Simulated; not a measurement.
# TiAu (P-6m2): notebook

Aim: see how the results for TiAu move with the level of theory and the settings. Levels: PBE, PBE+D3(BJ), PBE+D3(BJ)-ATM, PBE+D4. Tasks: relaxation of cell and atoms.

Everything below comes from runs of the program. Logs are shortened: lines on timing, memory, paths and dates and some standing lists are left out, and cuts for length are marked.

## 1. Starting point

It takes space group P-6m2 (No. 187, hexagonal). The conventional cell has a = 2.986 Å, b = 2.986 Å, c = 4.554 Å, α = 90.00°, β = 90.00°, γ = 120.00°. Au (site symmetry -6m2) has 6 Ti at 2.86 Å and 6 Au at 2.99 Å as nearest neighbours. Ti (site symmetry -6m2) is surrounded by 6 Au at 2.86 Å and 6 Ti at 2.99 Å.

Measurements of this composition are mostly on another form, of space group No. 51.

## 2. Relaxation of cell and atoms, PBE

File input.yaml:

```yaml
crystal:
  lattice:
    - [2.9864759274, 0.0, 0.0]
    - [-1.4932379637, 2.5863640209, 0.0]
    - [0.0, 0.0, 4.554018]
  atoms:
    - { symbol: Au, position: [0.3333333333, 0.6666666667, 0.5] }
    - { symbol: Ti, position: [0.0, 0.0, 0.0] }
hamiltonian:
  xc: pbe
  pseudopotentials: { kind: paw }
kpoints:
  mp_grid: { grid: [10, 10, 6] }
scf:
  occupations: { method: fermi_dirac, width: 0.05 }
output:
  forces: true
  stress: true
  eigenvalues: true
relax:
  f_tol: 0.01
  max_steps: 40
  cell: { stress_tol: 0.05 }
```

Potentials or basis: built-in PAW.

The run is started by

```bash
$ dft run input.yaml --threads 2 --pin off --max-ram 5632MiB --backend cpu --events-out ev --progress --plain --runs-dir out
```

Standard output:

```text
Warning: RAYON_NUM_THREADS=2 ignored (pool sized by the plan → 2); use --threads N
Engine: dft, x86_64-unknown-linux-gnu
Pseudopotentials: kind: paw
Pseudopotential: Au, paw, valence charge 19, recommended cutoff 420 eV (normal), Au.paw
Pseudopotential: Ti, paw, valence charge 12, recommended cutoff 420 eV (normal), Ti.paw
Functional definition: PBE
  parameter kappa = 0.804
  parameter beta = 0.06672455060314922
  exchange = pbe_x(kappa = kappa, mu = beta*pi^2/3)
  correlation = pbe_c(beta = beta)
Crystal: 2 atoms, lattice volume = 35.176 Å³
Basis set: ecut = 420 eV, 675 PW (Γ), exchange–correlation on 40×40×64 points (8 copies of the dense FFT grid, shifted against one another)
Bands: 20, of which v1, the nominal top of the filled ones, is band 16 counted from 1 (15 counted from 0)
Symmetry: 12 space group operations
Space group: P-6m2 (ITA 187), of the structure as read, at distance tolerance 3.3e-5 Å
k-points: 56 of 600 (time reversal used)
Non-local potential: Au, projectors of the file, l = 0: 3, l = 1: 2, l = 2: 2, l = 3: 1
Non-local potential: Ti, projectors of the file, l = 0: 3, l = 1: 2, l = 2: 3, l = 3: 1
PAW form: soft (Blöchl's): semilocal exchange-correlation on the pseudo side does not see the compensation charge
PAW one-centre angular grid: Au, 590 points (default); XC on 64 Gauss nodes
PAW one-centre angular grid: Ti, 590 points (default); XC on 64 Gauss nodes
Initial density: superposition of atomic densities (neutral atoms: chi_scale 0, normalization atom), corrected by the library's trained network
Initial wavefunctions: pseudopotential atomic-orbital guess
Functional: x = pbe(κ = 0.804, μ = 0.2195149727645171), c = pbe(β = 0.06672455060314922)
SCF iter   1: F=—  HF=-15649.317487 eV  |F-HF|=—  |Δ(HF+E_count)|=         —  Δρ=7.18e-3  dr2=1.89e-2  ethr=1.77e-3  ⟨swp⟩=4.1  Hψ=4285  notcnv=0
preconditioner: auto → none  [metal: Δε(μ)=0.011 eV  Ē_g=5.931 eV  σ=0.050 eV  W_gap=0.06  n_scr=8 (ndim 8)  ℏωp=24.2 eV  f_vac=0.000  D(μ)=3.36/eV (n_scr^D=36)  sad-step TF]
SCF iter   2: F=—  HF=-15649.318086 eV  |F-HF|=—  |Δ(HF+E_count)|=   5.98e-4  Δρ=4.82e-3  dr2=1.32e-2  ethr=6.10e-5  ⟨swp⟩=1.7  Hψ=1660  notcnv=0
SCF iter   3: F=—  HF=-15649.316788 eV  |F-HF|=—  |Δ(HF+E_count)|=   1.30e-3  Δρ=6.40e-4  dr2=1.11e-4  ethr=4.25e-5  ⟨swp⟩=2.1  Hψ=1353  notcnv=0
SCF iter   4: F=—  HF=-15649.316777 eV  |F-HF|=—  |Δ(HF+E_count)|=   1.14e-5  Δρ=1.32e-4  dr2=3.91e-6  ethr=3.58e-7  ⟨swp⟩=2.1  Hψ=1603  notcnv=0
SCF iter   5: F=—  HF=-15649.316758 eV  |F-HF|=—  |Δ(HF+E_count)|=   1.85e-5  Δρ=2.91e-5  dr2=1.54e-7  ethr=1.26e-8  ⟨swp⟩=2.1  Hψ=1519  notcnv=0
SCF iter   6: F=-15649.316758 eV  HF=-15649.316758 eV  |F-HF|=8.13e-10  |Δ(HF+E_count)|=   4.93e-8  Δρ=2.95e-6  dr2=1.56e-9  ethr=3.23e-10  ⟨swp⟩=5.1  Hψ=4461  notcnv=0
SCF 1 converged in 6 iterations: F = -15649.316758 eV  dr2 = 1.56e-9
relax step   1: F+E_penalty+E_count = -15649.31675813 eV  Δ(F+E_penalty+E_count) = +0.000e0 eV  max|allowed force component| = 2.776e-17 eV/Å  Δτ_max = 0.0000 Å  P = -1.138 GPa  Ω = 35.176 Å³  (6 SCF iters, dr2 threshold 1.00e-7 eV, accepted)
Crystal: 2 atoms, lattice volume = 34.387 Å³
Basis set: ecut = 420 eV, 651 PW (Γ), exchange–correlation on 40×40×64 points (8 copies of the dense FFT grid, shifted against one another)
Initial density: handed on by an earlier stage of this run
Initial wavefunctions: those handed on with the density
iter 1 solved again at ethr=2.04e-4 eV; its pass at ethr=3.10e-3 eV (dr2=6.33e-2 eV) is discarded
SCF iter   1: F=—  HF=-15649.325113 eV  |F-HF|=—  |Δ(HF+E_count)|=         —  Δρ=8.22e-3  dr2=6.27e-2  ethr=2.04e-4  ⟨swp⟩=1.0  Hψ=5601  notcnv=0
preconditioner: auto → none  [metal: Δε(μ)=0.046 eV  Ē_g=5.892 eV  σ=0.050 eV  W_gap=0.22  n_scr=8 (ndim 8)  ℏωp=24.5 eV  f_vac=0.000  D(μ)=3.29/eV (n_scr^D=34)]
SCF iter   2: F=—  HF=-15649.316308 eV  |F-HF|=—  |Δ(HF+E_count)|=   8.80e-3  Δρ=2.91e-3  dr2=5.95e-3  ethr=2.02e-4  ⟨swp⟩=1.8  Hψ=1281  notcnv=0
SCF iter   3: F=—  HF=-15649.315418 eV  |F-HF|=—  |Δ(HF+E_count)|=   8.89e-4  Δρ=5.26e-4  dr2=1.58e-4  ethr=1.92e-5  ⟨swp⟩=1.9  Hψ=1346  notcnv=0
SCF iter   4: F=—  HF=-15649.315396 eV  |F-HF|=—  |Δ(HF+E_count)|=   2.21e-5  Δρ=1.34e-4  dr2=3.36e-6  ethr=5.11e-7  ⟨swp⟩=1.9  Hψ=1464  notcnv=0
SCF iter   5: F=—  HF=-15649.315397 eV  |F-HF|=—  |Δ(HF+E_count)|=   4.93e-7  Δρ=2.46e-5  dr2=2.01e-7  ethr=1.08e-8  ⟨swp⟩=2.0  Hψ=1896  notcnv=0
SCF iter   6: F=-15649.315397 eV  HF=-15649.315397 eV  |F-HF|=4.48e-9  |Δ(HF+E_count)|=   3.93e-8  Δρ=4.68e-6  dr2=8.32e-9  ethr=6.45e-10  ⟨swp⟩=4.1  Hψ=3462  notcnv=0
SCF 2 converged in 6 iterations: F = -15649.315397 eV  dr2 = 8.32e-9
relax step   2: F+E_penalty+E_count = -15649.31539681 eV  Δ(F+E_penalty+E_count) = +1.361e-3 eV  max|allowed force component| = 8.789e-17 eV/Å  Δτ_max = 0.0000 Å  P = +1.834 GPa  Ω = 34.387 Å³  energy of the carried Pulay correction = +1.838e-4 eV  (6 SCF iters, dr2 threshold 2.00e-7 eV, rejected (line search))
Crystal: 2 atoms, lattice volume = 34.867 Å³
iter 1 solved again at ethr=8.13e-5 eV; its pass at ethr=3.10e-3 eV (dr2=2.52e-2 eV) is discarded
SCF iter   1: F=—  HF=-15649.321799 eV  |F-HF|=—  |Δ(HF+E_count)|=         —  Δρ=5.17e-3  dr2=2.54e-2  ethr=8.13e-5  ⟨swp⟩=1.0  Hψ=5629  notcnv=0
preconditioner: auto → none  [metal: Δε(μ)=0.017 eV  Ē_g=6.019 eV  σ=0.050 eV  W_gap=0.08  n_scr=8 (ndim 8)  ℏωp=24.4 eV  f_vac=0.000  D(μ)=3.25/eV (n_scr^D=34)]
SCF iter   2: F=—  HF=-15649.318267 eV  |F-HF|=—  |Δ(HF+E_count)|=   3.53e-3  Δρ=1.73e-3  dr2=1.92e-3  ethr=8.13e-5  ⟨swp⟩=1.1  Hψ=1130  notcnv=0
SCF iter   3: F=—  HF=-15649.317981 eV  |F-HF|=—  |Δ(HF+E_count)|=   2.87e-4  Δρ=3.70e-4  dr2=8.19e-5  ethr=6.19e-6  ⟨swp⟩=1.8  Hψ=1217  notcnv=0
SCF iter   4: F=—  HF=-15649.317958 eV  |F-HF|=—  |Δ(HF+E_count)|=   2.33e-5  Δρ=8.19e-5  dr2=1.20e-6  ethr=2.64e-7  ⟨swp⟩=2.0  Hψ=1438  notcnv=0
SCF iter   5: F=—  HF=-15649.317959 eV  |F-HF|=—  |Δ(HF+E_count)|=   1.79e-6  Δρ=1.07e-5  dr2=3.58e-8  ethr=3.88e-9  ⟨swp⟩=2.3  Hψ=1877  notcnv=0
SCF iter   6: F=—  HF=-15649.317959 eV  |F-HF|=—  |Δ(HF+E_count)|=   4.69e-9  Δρ=2.72e-6  dr2=2.18e-9  ethr=1.15e-10  ⟨swp⟩=2.4  Hψ=1796  notcnv=0
SCF iter   7: F=—  HF=-15649.317959 eV  |F-HF|=—  |Δ(HF+E_count)|=  2.87e-10  Δρ=4.84e-7  dr2=7.29e-11  ethr=7.03e-12  ⟨swp⟩=2.0  Hψ=1534  notcnv=0
SCF iter   8: F=-15649.317959 eV  HF=-15649.317959 eV  |F-HF|=5.46e-12  |Δ(HF+E_count)|=  1.82e-12  Δρ=8.01e-8  dr2=2.88e-12  ethr=1.00e-12  ⟨swp⟩=5.1  Hψ=4429  notcnv=0
SCF 3 converged in 8 iterations: F = -15649.317959 eV  dr2 = 2.88e-12
relax step   3: F+E_penalty+E_count = -15649.31795932 eV  Δ(F+E_penalty+E_count) = -1.201e-3 eV  max|allowed force component| = 1.850e-17 eV/Å  Δτ_max = 0.0000 Å  P = -0.031 GPa  Ω = 34.867 Å³  energy of the carried Pulay correction = +7.119e-5 eV  (8 SCF iters, accepted)
Crystal: 2 atoms, lattice volume = 34.855 Å³
iter 1 solved again at ethr=6.11e-8 eV; its pass at ethr=3.10e-3 eV (dr2=1.89e-5 eV) is discarded
SCF iter   1: F=—  HF=-15649.317991 eV  |F-HF|=—  |Δ(HF+E_count)|=         —  Δρ=1.42e-4  dr2=1.83e-5  ethr=6.11e-8  ⟨swp⟩=2.3  Hψ=5205  notcnv=0
preconditioner: auto → none  [metal: Δε(μ)=0.046 eV  Ē_g=5.936 eV  σ=0.050 eV  W_gap=0.23  n_scr=8 (ndim 8)  ℏωp=24.4 eV  f_vac=0.000  D(μ)=3.27/eV (n_scr^D=34)]
SCF iter   2: F=—  HF=-15649.317975 eV  |F-HF|=—  |Δ(HF+E_count)|=   1.61e-5  Δρ=4.84e-5  dr2=1.35e-6  ethr=5.90e-8  ⟨swp⟩=1.1  Hψ=1131  notcnv=0
SCF iter   3: F=—  HF=-15649.317966 eV  |F-HF|=—  |Δ(HF+E_count)|=   8.76e-6  Δρ=1.10e-5  dr2=8.32e-8  ethr=4.36e-9  ⟨swp⟩=1.9  Hψ=1273  notcnv=0
iter 4 did not close the SCF: its close was put off for the readings that it lacked (scf_convergence_deferred on its scf_iter line)
SCF iter   4: F=-15649.317966 eV  HF=-15649.317966 eV  |F-HF|=3.82e-10  |Δ(HF+E_count)|=   8.92e-9  Δρ=2.31e-6  dr2=1.24e-9  ethr=2.68e-10  ⟨swp⟩=2.0  Hψ=1425  notcnv=0
iter 5 did not close the SCF: its close was put off for the readings that it lacked (scf_convergence_deferred on its scf_iter line)
SCF iter   5: F=-15649.317966 eV  HF=-15649.317966 eV  |F-HF|=5.64e-11  |Δ(HF+E_count)|=  6.37e-11  Δρ=5.48e-7  dr2=9.58e-11  ethr=3.99e-12  ⟨swp⟩=2.0  Hψ=1980  notcnv=0
SCF iter   6: F=-15649.317966 eV  HF=-15649.317966 eV  |F-HF|=1.82e-12  |Δ(HF+E_count)|=  1.46e-11  Δρ=1.12e-7  dr2=3.15e-12  ethr=1.00e-12  ⟨swp⟩=2.0  Hψ=3219  notcnv=0
SCF 4 converged in 6 iterations: F = -15649.317966 eV  dr2 = 3.15e-12
relax step   4: F+E_penalty+E_count = -15649.31796616 eV  Δ(F+E_penalty+E_count) = -6.840e-6 eV  max|allowed force component| = 2.313e-17 eV/Å  Δτ_max = 0.0000 Å  P = +0.003 GPa  Ω = 34.855 Å³  energy of the carried Pulay correction = +7.361e-5 eV  (6 SCF iters, dr2 threshold 6.48e-9 eV, accepted)
Initial wavefunctions: pseudopotential atomic-orbital guess (no wavefunctions were taken with the density)
iter 1 solved again at ethr=4.21e-9 eV; its pass at ethr=3.10e-3 eV (dr2=1.30e-6 eV) is discarded
SCF iter   1: F=—  HF=-15649.317910 eV  |F-HF|=—  |Δ(HF+E_count)|=         —  Δρ=1.77e-5  dr2=1.84e-8  ethr=4.21e-9  ⟨swp⟩=3.5  Hψ=7949  notcnv=0
preconditioner: auto → none  [metal: Δε(μ)=0.045 eV  Ē_g=5.939 eV  σ=0.050 eV  W_gap=0.22  n_scr=8 (ndim 8)  ℏωp=24.4 eV  f_vac=0.000  D(μ)=3.27/eV (n_scr^D=34)]
SCF iter   2: F=—  HF=-15649.317892 eV  |F-HF|=—  |Δ(HF+E_count)|=   1.84e-5  Δρ=8.21e-6  dr2=3.92e-9  ethr=5.94e-11  ⟨swp⟩=2.0  Hψ=2011  notcnv=0
SCF iter   3: F=—  HF=-15649.317892 eV  |F-HF|=—  |Δ(HF+E_count)|=   3.42e-9  Δρ=1.49e-6  dr2=2.50e-10  ethr=1.26e-11  ⟨swp⟩=2.0  Hψ=1877  notcnv=0
iter 4 did not close the SCF: its close was put off for the readings that it lacked (scf_convergence_deferred on its scf_iter line)
SCF iter   4: F=-15649.317892 eV  HF=-15649.317892 eV  |F-HF|=1.27e-11  |Δ(HF+E_count)|=  1.29e-10  Δρ=3.13e-7  dr2=8.95e-12  ethr=1.00e-12  ⟨swp⟩=2.2  Hψ=1881  notcnv=0
iter 5 did not close the SCF: its close was put off for the readings that it lacked (scf_convergence_deferred on its scf_iter line)
SCF iter   5: F=-15649.317892 eV  HF=-15649.317892 eV  |F-HF|=3.64e-12  |Δ(HF+E_count)|=  1.09e-11  Δρ=2.74e-8  dr2=1.28e-13  ethr=1.00e-12  ⟨swp⟩=1.0  Hψ=1120  notcnv=0
iter 6 did not close the SCF: its close was put off for the readings that it lacked (scf_convergence_deferred on its scf_iter line)
SCF iter   6: F=-15649.317892 eV  HF=-15649.317892 eV  |F-HF|=5.46e-12  |Δ(HF+E_count)|=  1.82e-12  Δρ=7.12e-9  dr2=4.74e-15  ethr=1.00e-12  ⟨swp⟩=1.0  Hψ=1120  notcnv=0
iter 7 did not close the SCF: its close was put off for the readings that it lacked (scf_convergence_deferred on its scf_iter line)
SCF iter   7: F=-15649.317892 eV  HF=-15649.317892 eV  |F-HF|=3.64e-12  |Δ(HF+E_count)|=  5.46e-12  Δρ=2.50e-9  dr2=7.00e-16  ethr=1.00e-12  ⟨swp⟩=1.0  Hψ=1120  notcnv=0
SCF iter   8: F=-15649.317892 eV  HF=-15649.317892 eV  |F-HF|=0.00e0  |Δ(HF+E_count)|=    0.00e0  Δρ=5.02e-10  dr2=3.35e-17  ethr=1.00e-12  ⟨swp⟩=2.1  Hψ=2753  notcnv=0
SCF 5 converged in 8 iterations: F = -15649.317892 eV  dr2 = 3.35e-17
relax step   5: F+E_penalty+E_count = -15649.31789157 eV  Δ(F+E_penalty+E_count) = +7.460e-5 eV  max|allowed force component| = 1.850e-17 eV/Å  Δτ_max = 0.0000 Å  P = +0.005 GPa  Ω = 34.855 Å³  stress off target by 4.65e-2 GPa  SCF on the basis re-selected at this cell (its energy is not comparable with the rows above)  (8 SCF iters)
basis re-selected at this cell: Δ(F+E_penalty+E_count) = +7.460e-5 eV, ΔP = +0.002 GPa vs the last step (what re-selecting the basis moved, of the pressure what is left beyond the Pulay correction that the steps carried, after the strain that the cell walked since its last selection, with what the two solves' SCF thresholds leave and, on support functions, any second-order correction that the steps lacked; it is no measure of the basis error at this ecutwfc). This SCF's stress stands 4.65e-2 GPa from its target on what of the cell is left free (relax.cell.stress_tol is 5.00e-2 GPa) and its largest allowed force component is 1.85e-17 eV/Å (relax.f_tol is 1.00e-2 eV/Å): within both
SCF converged after 8 iterations
Free energy (F): -15649.317892 eV
Harris-Foulkes:  -15649.317892 eV  (|F-HF|=0.00e0)
Internal energy: -15649.290852 eV  (E = F + TS)
E sigma→0 (E₀):  -15649.304372 eV
Entropy (-TS):   -0.027040 eV (-13.520 meV/atom)
Fermi energy:    16.946110 eV
--- Per-component energies (eV) ---
  E_band       = -403.620288
  E_kinetic    = 876.028832
  E_local      = -2750.309839  (includes V_loc(G=0)·N_el)
  E_nonlocal   = 80.141031
  E_hartree    = 1159.592794
  E_xc         = -326.075861
  E_vxc        = -397.992316  (∫ρ·V_xc dr)
  E_paw        = -10752.955859  (= ΣΔE_a)
  E_vpaw       = -530.675123  (= ΣTr[D̂ρ^β])
  E_aug_tail   = 0.001539  (compensation charges beyond the density's cutoff)
  E_ewald      = -3935.713488
  E_smearing   = -0.027040  (= −TS)
  E_closure    = -0.000000  (closes the sum)
  Σ components = -15649.317892   (vs F -15649.317892, Δ=0.00e0)
--- Forces (eV/Å), atoms counted from 1 ---
  atom   1  Au     0.00000000     0.00000000     0.00000000
  atom   2  Ti     0.00000000     0.00000000     0.00000000
  max |Σ_I F_I| component: 1.11e-16 eV/Å
--- Stress (GPa, compression-positive) ---
       -0.016239      -0.000000       0.000000
        0.000000      -0.016239       0.000000
        0.000000       0.000000       0.046480
  P = ⅓ Tr σ = 0.0047 GPa (0.047 kbar)
--- Band table (eV; the first three rows and the last of 56) ---
  k-point 0: bands = ["-89.0856", "-40.5742", "-40.4101", "-40.4101", "-40.0592", "-16.4239", "-16.0408", "-16.0408", "8.2742", "10.8121", "12.1952", "12.1952", "13.1720", "13.1720", "16.0040", "17.0354", "17.7632", "17.7632", "19.1528", "19.1528"]
  k-point 1: bands = ["-89.0856", "-40.5787", "-40.4100", "-40.4100", "-40.0544", "-16.4272", "-16.0409", "-16.0409", "8.4595", "10.9152", "12.1793", "12.1793", "13.1652", "13.1652", "15.1727", "16.9727", "17.8170", "17.8170", "19.1617", "19.1617"]
  k-point 2: bands = ["-89.0856", "-40.5875", "-40.4100", "-40.4100", "-40.0450", "-16.4337", "-16.0410", "-16.0410", "8.8802", "11.2891", "12.1509", "12.1509", "13.1463", "13.1463", "13.5755", "16.8619", "17.9498", "17.9498", "19.1532", "19.1532"]
  k-point 55: bands = ["-89.0803", "-40.5596", "-40.5003", "-40.4790", "-39.9914", "-16.3603", "-16.3574", "-16.2805", "11.3760", "11.8105", "11.8957", "12.1660", "12.3571", "16.2570", "16.2737", "16.8351", "17.2526", "19.0667", "20.4783", "22.3779"]
--- Relaxed structure (4 steps of the walk, 3 accepted, 1 SCFs on fresh bases) ---
  F+E_penalty+E_count = -15649.31789157 eV   max|allowed force component| = 1.850e-17 eV/Å   (the final SCF, on the basis selected at the relaxed cell)
  cell:  # Å, volume = 34.8546 Å³
    - [2.976565676108576, 0.0, 0.0]
    - [-1.488282838054288, 2.57778149154283, 0.0]
    - [0.0, 0.0, 4.5425355538872765]
  atoms:
    - { symbol: Au, position: [0.33333333333333337, 0.6666666666666667, 0.5] }
    - { symbol: Ti, position: [3.0814879110195774e-33, -2.7755575615628914e-17, 0.0] }
```

It took 4.9 s on 2 threads of Intel Xeon 6975P-C (Granite Rapids), shared host; peak memory 0.42 GiB.

Results:

| Quantity | Value |
| --- | --- |
| Free energy | -15649.3179 eV |
| Relaxed volume | 17.43 Å³/atom |
| Relaxed cell | a = 2.977 Å, b = 2.977 Å, c = 4.543 Å, α = 90.00°, β = 90.00°, γ = 120.00° |
| Space group after relaxing (to 0.05 Å) | P-6m2 (No. 187) |
| Energy gained by relaxing | 0.6 meV/atom |
| Ionic steps | 4 |
| Pressure after relaxing | 0.0 GPa |
| Band gap on the k mesh | none (metal or under the smearing width) |

Step by step:
```csv
step,energy change (eV),largest force (eV/Å),volume (Å³)
1,0.0000,0.0000,35.18
2,-0.0012,0.0000,34.87
3,-0.0012,0.0000,34.85
4,-0.0011,0.0000,34.85
```

Final structure:
```xyz
2
Lattice="2.9766 0.0000 0.0000 -1.4883 2.5778 0.0000 0.0000 0.0000 4.5425" Properties=species:S:1:pos:R:3 pbc="T T T"
Au    0.0000    1.7185    2.2713
Ti    0.0000    0.0000    0.0000
```

Levels at points of the mesh, in eV from the Fermi level:
| k point | band 11 | band 12 | band 13 | band 14 | band 15 | band 16 | band 17 | band 18 | band 19 | band 20 |
| --- | --- | --- | --- | --- | --- | --- | --- | --- | --- | --- |
| (0.00, 0.00, 0.00) | -4.75 | -4.75 | -3.77 | -3.77 | -0.94 | 0.09 | 0.82 | 0.82 | 2.21 | 2.21 |
| (0.00, 0.00, -0.50) | -4.81 | -4.81 | -4.73 | -3.81 | -3.81 | -0.14 | 1.09 | 1.09 | 2.19 | 2.19 |
| (0.00, -0.50, 0.00) | -5.10 | -4.34 | -2.59 | -2.23 | -0.68 | -0.43 | 0.66 | 2.23 | 3.14 | 4.18 |
| (0.00, -0.50, -0.50) | -4.87 | -4.10 | -2.60 | -1.51 | -1.22 | 0.53 | 0.81 | 1.36 | 2.62 | 3.15 |

Caveat: the plane-wave basis is chosen anew once the cell has moved, so the energies of steps on either side of that aren't comparable. The run has no spin-orbit coupling, so splittings on Au are missing.

## 3. Relaxation of cell and atoms, PBE+D3(BJ)

input.yaml, as its differences from that of step 2:

```diff
@@ -11,2 +11,3 @@
   pseudopotentials: { kind: paw }
+  dispersion: d3bj
 kpoints:
@@ -19,2 +20,6 @@
   eigenvalues: true
+  write_density: true
+  write_potential: true
+  elf: true
+  volumetric_format: npy
 relax:
```

Potentials or basis: built-in PAW.

The run is started by

```bash
$ dft run input.yaml --threads 2 --pin off --max-ram 5632MiB --backend cpu --events-out ev --progress --plain --runs-dir out
```

Wall time 8 s (2 threads of Intel Xeon 6975P-C (Granite Rapids), shared host); peak memory 0.41 GiB.

It converged, with:

| Item | Value |
| --- | --- |
| Free energy | -15650.5950 eV |
| Relaxed volume | 16.55 Å³/atom |
| Relaxed cell | a = 2.892 Å, b = 2.892 Å, c = 4.569 Å, α = 90.00°, β = 90.00°, γ = 120.00° |
| Space group after relaxing (to 0.05 Å) | P-6m2 (No. 187) |
| Energy gained by relaxing | 23.8 meV/atom |
| Ionic steps | 6 |
| Pressure after relaxing | 0.0 GPa |
| Band gap on the k mesh | none (metal or under the smearing width) |

The path:
| step | energy change (eV) | largest force (eV/Å) | volume (Å³) |
| --- | --- | --- | --- |
| 1 | 0.0000 | 0.0000 | 35.18 |
| 2 | -0.0450 | 0.0000 | 33.49 |
| 3 | -0.0472 | 0.0000 | 33.11 |
| 4 | -0.0477 | 0.0000 | 33.08 |
| 5 | -0.0482 | 0.0000 | 33.10 |
| 6 | -0.0476 | 0.0000 | 33.10 |

Final structure:
```
CELL_PARAMETERS angstrom
2.89233 0.00000 0.00000
-1.44616 2.50483 0.00000
0.00000 0.00000 4.56930
ATOMIC_POSITIONS crystal
Au 0.33333 0.66667 0.50000
Ti 0.00000 0.00000 0.00000
```

Levels at points of the mesh, in eV from the Fermi level:
```
             k point  band 12  band 13  band 14  band 15  band 16  band 17  band 18  band 19  band 20
  (0.00, 0.00, 0.00)    -4.95    -3.74    -3.74    -1.13    -0.20     0.93     0.93     2.49     2.49
 (0.00, 0.00, -0.50)    -4.99    -4.89    -3.77    -3.77    -0.29     1.17     1.17     2.47     2.47
 (0.00, -0.50, 0.00)    -4.37    -2.45    -2.26    -0.79    -0.47     1.05     2.45     3.53     4.51
(0.00, -0.50, -0.50)    -4.13    -2.45    -1.63    -1.19     0.76     0.95     1.61     2.89     3.54
```

Caveat: the plane-wave basis is chosen anew once the cell has moved, so the energies of steps on either side of that aren't comparable; pairwise dispersion overbinds metals, which lowers pressure and volume. Spin-orbit coupling is left out, which matters for the levels of Au.

(Continued in part 2 of 2.)
